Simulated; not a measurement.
# GaSb (P1): convergence with smearing width

Aim: find how far smearing width must go before the results for GaSb settle, at r2SCAN. This setting moves, with any that are tied to it; all else stays.

All numbers are computed with an electronic-structure code; they aren't measurements. Logs are shortened: lines on timing, memory, paths and dates and some standing lists are left out, and cuts for length are marked.

### 1 The cell of the first run

The typed cell holds 2 atoms: a = 4.326 Å, b = 4.326 Å, c = 4.326 Å, α = 60.00°, β = 60.00°, γ = 60.00°.

The cell isn't the ideal one: atoms moved at random, drawn with an rms of 0.05 Å.

### 2 With smearing width 0.3 eV

input.yaml

```yaml
crystal:
  lattice:
    - [0.0, 3.059, 3.059]
    - [3.059, 0.0, 3.059]
    - [3.059, 3.059, 0.0]
  atoms:
    - { symbol: Sb, position: [0.749499, 0.741686, 0.75242] }
    - { symbol: Ga, position: [-0.002869, 0.009986, 0.001218] }
hamiltonian:
  xc: r2scan
  pseudopotentials: { kind: nc, accuracy: stringent }
kpoints:
  mp_grid: { grid: [6, 6, 6] }
scf:
  occupations: { method: gaussian, width: 0.3 }
output:
  forces: true
  stress: true
  eigenvalues: true
```

Potentials or basis: PseudoDojo stringent (PBE files).

On the command line:

```
$ dft run input.yaml --threads 2 --pin off --max-ram 5632MiB --backend cpu --events-out ev --progress --plain --runs-dir out
```

It took 68 s on 2 threads of Arm Neoverse V2, shared host; peak memory 1.4 GiB.

What came out:

```
Free energy            : -13729.2087 eV
Pressure               : 0.4 GPa
Largest force          : 0.608 eV/Å
Band gap on the k mesh : 0.12 eV, direct
```

### 3 With smearing width 0.2 eV

Changes to input.yaml since step 2:

```diff
@@ -14,3 +14,3 @@
 scf:
-  occupations: { method: gaussian, width: 0.3 }
+  occupations: { method: gaussian, width: 0.2 }
 output:
```

Potentials or basis: PseudoDojo stringent (PBE files).

On the command line:

```
$ dft run input.yaml --threads 2 --pin off --max-ram 5632MiB --backend cpu --events-out ev --progress --plain --runs-dir out
```

Run time: 68 s. Hardware: 2 threads of Arm Neoverse V2, shared host; peak memory 1.4 GiB.

Results:

| Property | Result |
| --- | --- |
| Free energy | -13729.2079 eV |
| Pressure | 0.4 GPa |
| Largest force | 0.613 eV/Å |
| Band gap on the k mesh | 0.11 eV, direct |

### 4 With smearing width 0.15 eV

Changes to input.yaml since step 3:

```diff
@@ -14,3 +14,3 @@
 scf:
-  occupations: { method: gaussian, width: 0.2 }
+  occupations: { method: gaussian, width: 0.15 }
 output:
```

On the command line:

```
$ dft run input.yaml --threads 2 --pin off --max-ram 5632MiB --backend cpu --events-out ev --progress --plain --runs-dir out
```

Wall time 66 s (2 threads of Arm Neoverse V2, shared host); peak memory 1.4 GiB.

Results:

```yaml
Free_energy: -13729.2076 eV
Pressure: 0.4 GPa
Largest_force: 0.614 eV/Å
Band_gap_on_the_k_mesh: 0.11 eV, direct
```

### 5 With smearing width 0.1 eV

Changes to input.yaml since step 4:

```diff
@@ -14,3 +14,3 @@
 scf:
-  occupations: { method: gaussian, width: 0.15 }
+  occupations: { method: gaussian, width: 0.1 }
 output:
```

On the command line:

```
$ dft run input.yaml --threads 2 --pin off --max-ram 5632MiB --backend cpu --events-out ev --progress --plain --runs-dir out
```

Wall time 69 s (2 threads of Arm Neoverse V2, shared host); peak memory 1.4 GiB.

Results:

- Free energy: -13729.2074 eV
- Pressure: 0.4 GPa
- Largest force: 0.616 eV/Å
- Band gap on the k mesh: 0.11 eV, direct

### 6 With smearing width 0.05 eV

Changes to input.yaml since step 5:

```diff
@@ -14,3 +14,3 @@
 scf:
-  occupations: { method: gaussian, width: 0.1 }
+  occupations: { method: gaussian, width: 0.05 }
 output:
```

Potentials or basis: PseudoDojo stringent (PBE files).

On the command line:

```
$ dft run input.yaml --threads 2 --pin off --max-ram 5632MiB --backend cpu --events-out ev --progress --plain --runs-dir out
```

Run time: 69 s. Hardware: 2 threads of Arm Neoverse V2, shared host; peak memory 1.4 GiB.

It converged, with:

- Free energy: -13729.2072 eV
- Pressure: 0.3 GPa
- Largest force: 0.619 eV/Å
- Band gap on the k mesh: 0.11 eV, direct

### 7 With smearing width 0.025 eV

Changes to input.yaml since step 6:

```diff
@@ -14,3 +14,3 @@
 scf:
-  occupations: { method: gaussian, width: 0.05 }
+  occupations: { method: gaussian, width: 0.025 }
 output:
```

On the command line:

```
$ dft run input.yaml --threads 2 --pin off --max-ram 5632MiB --backend cpu --events-out ev --progress --plain --runs-dir out
```

It took 68 s on 2 threads of Arm Neoverse V2, shared host; peak memory 1.4 GiB.

The run converged. Its results:

```yaml
Free_energy: -13729.2072 eV
Pressure: 0.3 GPa
Largest_force: 0.621 eV/Å
Band_gap_on_the_k_mesh: 0.11 eV, direct
```

### 8 With smearing width 0.01 eV

Changes to input.yaml since step 7:

```diff
@@ -14,3 +14,3 @@
 scf:
-  occupations: { method: gaussian, width: 0.025 }
+  occupations: { method: gaussian, width: 0.01 }
 output:
```

On the command line:

```
$ dft run input.yaml --threads 2 --pin off --max-ram 5632MiB --backend cpu --events-out ev --progress --plain --runs-dir out
```

It took 73 s on 2 threads of Arm Neoverse V2, shared host; peak memory 1.4 GiB.

The run converged. Its results:

```yaml
Free_energy: -13729.2072 eV
Pressure: 0.3 GPa
Largest_force: 0.621 eV/Å
Band_gap_on_the_k_mesh: 0.11 eV, direct
```

### 9 With smearing width 0.005 eV

Changes to input.yaml since step 8:

```diff
@@ -14,3 +14,3 @@
 scf:
-  occupations: { method: gaussian, width: 0.01 }
+  occupations: { method: gaussian, width: 0.005 }
 output:
```

Potentials or basis: PseudoDojo stringent (PBE files).

On the command line:

```
$ dft run input.yaml --threads 2 --pin off --max-ram 5632MiB --backend cpu --events-out ev --progress --plain --runs-dir out
```

The program printed:

```text
Warning: hamiltonian.xc reads the kinetic-energy density τ on the library's norm-conserving files, and those of Sb, Ga were made for PBE. This build holds files of Sb, Ga that were made for r²SCAN, which a deck under this functional can read where it names no table (hamiltonian.pseudopotentials.accuracy or source), types no xc_functional and has no exact exchange, max_exx_coeff or level of output.embedding that keeps them out. To compare such runs, type hamiltonian.pseudopotentials: {kind: paw, frozen_core: stored} on both or, where PAW refuses one, {kind: nc, accuracy: standard}
Warning: RAYON_NUM_THREADS=2 ignored (pool sized by the plan → 2); use --threads N
Engine: dft, aarch64-unknown-linux-gnu
Pseudopotentials: kind: nc
Pseudopotential: Sb, nc, valence charge 23, recommended cutoff 1360.569312 eV (normal), Sb.nc.paw (PseudoDojo's, or run here from an input of PseudoDojo's; its table is named by hamiltonian.pseudopotentials.accuracy)
Pseudopotential: Ga, nc, valence charge 21, recommended cutoff 1551.049016 eV (normal), Ga.nc.paw (PseudoDojo's, or run here from an input of PseudoDojo's; its table is named by hamiltonian.pseudopotentials.accuracy)
Functional definition: r2SCAN
  parameter k0 = 0.174
  parameter k1 = 0.065
  parameter a1 = 4.9479
  exchange = r2scan_x(k0 = k0, k1 = k1, a1 = a1)
  correlation = r2scan_c
Crystal: 2 atoms, lattice volume = 57.249 Å³
Basis set: ecut = 1551.049016 eV, 7823 PW (Γ), exchange–correlation on 240×240×240 points (64 copies of the dense FFT grid, shifted against one another)
Bands: 27, of which v1, the nominal top of the filled ones, is band 22 counted from 1 (21 counted from 0)
Symmetry: 1 space group operations
Space group: P1 (ITA 1), of the structure as read, at distance tolerance 3.9e-5 Å
k-points: 112 of 216 (time reversal used)
Non-local potential: Sb, projectors of the file, l = 0: 2, l = 1: 2, l = 2: 2
Non-local potential: Ga, projectors of the file, l = 0: 2, l = 1: 2, l = 2: 2
Initial density: superposition of atomic densities (chi_scale 0.1, normalization cell, long waves kept (reshape's long-wave potential 0.00 eV rms))
Initial wavefunctions: pseudopotential atomic-orbital guess
Functional: x = r2scan, c = r2scan; τ floored in thin density (d = 2e-4 eV/Å³)
iter 1 solved again at ethr=1.54e-3 eV; its pass at ethr=3.10e-3 eV (dr2=6.76e-1 eV) is discarded
SCF iter   1: F=—  HF=-13729.293562 eV  |F-HF|=—  |Δ(HF+E_count)|=         —  Δρ=4.36e-2  dr2=6.87e-1  dr2_τ=3.57e0  ethr=1.54e-3  ⟨swp⟩=1.0  Hψ=18716  notcnv=0
preconditioner: auto → none  [insulator: Δε(μ)=0.182 eV  Ē_g=16.761 eV  σ=0.005 eV  W_gap=1.00  n_scr=14 (ndim 8)  ℏωp=20.8 eV  f_vac=0.120  D(μ)=0.00/eV (n_scr^D=0)  ε∞_Penn≈2.5]
SCF iter   2: F=—  HF=-13729.199071 eV  |F-HF|=—  |Δ(HF+E_count)|=   9.45e-2  Δρ=1.61e-2  dr2=9.23e-2  dr2_τ=1.68e0  ethr=1.54e-3  ⟨swp⟩=3.1  Hψ=5160  notcnv=0
SCF iter   3: F=—  HF=-13729.203500 eV  |F-HF|=—  |Δ(HF+E_count)|=   4.43e-3  Δρ=6.96e-3  dr2=1.62e-2  dr2_τ=1.01e-1  ethr=2.10e-4  ⟨swp⟩=3.5  Hψ=5270  notcnv=0  defer=57
SCF iter   4: F=—  HF=-13729.206485 eV  |F-HF|=—  |Δ(HF+E_count)|=   2.98e-3  Δρ=7.94e-4  dr2=9.74e-5  dr2_τ=9.20e-4  ethr=3.68e-5  ⟨swp⟩=2.7  Hψ=3967  notcnv=0  defer=57
SCF iter   5: F=—  HF=-13729.207203 eV  |F-HF|=—  |Δ(HF+E_count)|=   7.19e-4  Δρ=3.38e-4  dr2=1.71e-5  dr2_τ=3.44e-4  ethr=2.21e-7  ⟨swp⟩=3.1  Hψ=7220  notcnv=0  defer=57
SCF iter   6: F=—  HF=-13729.207202 eV  |F-HF|=—  |Δ(HF+E_count)|=   1.17e-6  Δρ=7.64e-5  dr2=8.76e-7  dr2_τ=4.59e-6  ethr=3.88e-8  ⟨swp⟩=2.1  Hψ=4853  notcnv=0  defer=57
SCF iter   7: F=—  HF=-13729.207203 eV  |F-HF|=—  |Δ(HF+E_count)|=   5.06e-7  Δρ=2.31e-5  dr2=1.10e-7  dr2_τ=9.94e-7  ethr=2.27e-10  ⟨swp⟩=11.5  Hψ=17060  notcnv=0
SCF iter   8: F=-13729.207203 eV  HF=-13729.207203 eV  |F-HF|=2.07e-10  |Δ(HF+E_count)|=   3.42e-8  Δρ=2.85e-6  dr2=1.07e-9  dr2_τ=2.75e-8  ethr=2.27e-10  ⟨swp⟩=5.1  Hψ=13115  notcnv=0
SCF 1 converged in 8 iterations: F = -13729.207203 eV  dr2 = 1.07e-9
SCF converged after 8 iterations
Free energy (F): -13729.207203 eV
Harris-Foulkes:  -13729.207203 eV  (|F-HF|=2.07e-10)
Internal energy: -13729.207203 eV  (E = F + TS)
E sigma→0 (E₀):  -13729.207203 eV
Fermi energy:    9.603991 eV
--- Per-component energies (eV) ---
  E_band       = -1861.812260
  E_kinetic    = 5626.083974
  E_local      = -15222.258448  (includes V_loc(G=0)·N_el)
  E_nonlocal   = -1872.189584
  E_hartree    = 5621.429399
  E_xc         = -1738.276000
  E_vxc        = -1767.810505  (∫ρ·V_xc dr)
  E_vtau       = 131.501864  (kinetic-family band-sum trace: ∫τ·v_τ [+ j·A + Jᵃ·Aᵃ] dr)
  E_ewald      = -6143.996544
  E_smearing   = -0.000000  (= −TS)
  E_closure    = -0.000000  (closes the sum)
  Σ components = -13729.207203   (vs F -13729.207203, Δ=0.00e0)
--- Forces (eV/Å), atoms counted from 1 ---
  atom   1  Sb     0.44054666    -0.14500901     0.41230086
  atom   2  Ga    -0.44054146     0.14497893    -0.41229696
  max |Σ_I F_I| component: 3.01e-5 eV/Å
--- Stress (GPa, compression-positive) ---
        0.306090      -0.936107       0.356496
       -0.936107       0.371236      -1.000721
        0.356496      -1.000721       0.315046
  P = ⅓ Tr σ = 0.3308 GPa (3.308 kbar)
--- Band table (eV; the first three rows and the last of 112) ---
  k-point 0: bands = ["-140.5436", "-138.8972", "-90.4173", "-90.4123", "-90.4089", "-88.8245", "-88.8214", "-88.8179", "-20.0466", "-20.0368", "-20.0290", "-20.0114", "-20.0103", "-6.1354", "-6.1253", "-6.1214", "-6.0732", "-6.0731", "-2.6357", "9.1022", "9.3866", "9.5470", "9.6609", "12.2193", "12.3327", "12.5605", "15.7024"]
  k-point 1: bands = ["-140.5436", "-138.8972", "-90.4173", "-90.4123", "-90.4089", "-88.8246", "-88.8214", "-88.8179", "-20.0458", "-20.0363", "-20.0285", "-20.0111", "-20.0101", "-6.1382", "-6.1264", "-6.1187", "-6.0737", "-6.0733", "-2.3400", "6.6110", "8.7588", "9.0979", "10.5863", "12.7696", "13.0960", "13.6693", "16.9418"]
  k-point 2: bands = ["-140.5436", "-138.8972", "-90.4173", "-90.4123", "-90.4090", "-88.8246", "-88.8214", "-88.8179", "-20.0445", "-20.0354", "-20.0276", "-20.0107", "-20.0091", "-6.1521", "-6.1206", "-6.1139", "-6.0741", "-6.0728", "-1.5536", "4.0154", "8.1946", "8.5327", "10.1628", "13.1788", "13.6525", "16.2667", "16.9651"]
  k-point 111: bands = ["-140.5436", "-138.8972", "-90.4173", "-90.4123", "-90.4090", "-88.8246", "-88.8214", "-88.8179", "-20.0440", "-20.0354", "-20.0277", "-20.0104", "-20.0076", "-6.1574", "-6.1201", "-6.1161", "-6.0733", "-6.0716", "-0.9970", "2.9474", "8.0027", "8.2477", "9.8617", "13.1733", "13.5252", "16.2658", "19.4334"]
```

Run time: 72 s. Hardware: 2 threads of Arm Neoverse V2, shared host; peak memory 1.4 GiB.

What came out:

```yaml
Free_energy: -13729.2072 eV
Pressure: 0.3 GPa
Largest_force: 0.621 eV/Å
Band_gap_on_the_k_mesh: 0.11 eV, direct
```

### 10 Result

```tsv
smearing width	energy less the tightest run, at zero smearing (meV/atom)	pressure (GPa)	largest force (eV/Å)	SCF cycles	CPU time (s)	peak memory (GiB)
0.3 eV	0.09	0.42	0.608	9	140	1.4
0.2 eV	-0.01	0.40	0.613	9	140	1.4
0.15 eV	0.00	0.39	0.614	8	130	1.4
0.1 eV	0.02	0.37	0.616	8	140	1.4
0.05 eV	0.01	0.34	0.619	8	140	1.4
0.025 eV	0.00	0.33	0.621	8	140	1.4
0.01 eV	0.00	0.33	0.621	8	150	1.4
0.005 eV	0.00	0.33	0.621	8	140	1.4
```

Against the tightest run, the energy stays within 1 meV/atom from 0.3 eV on; the pressure stays within 0.1 GPa from 0.3 eV on; the largest force stays within 0.005 eV/Å from 0.1 eV on. The tightest run that finished is the yardstick and may itself not be fully converged.

Caveats: the meta-GGA runs on potentials made for a GGA; the potentials were made for another functional, which shifts forces and pressure; spin-orbit coupling is left out, which moves the levels of the heavy elements.
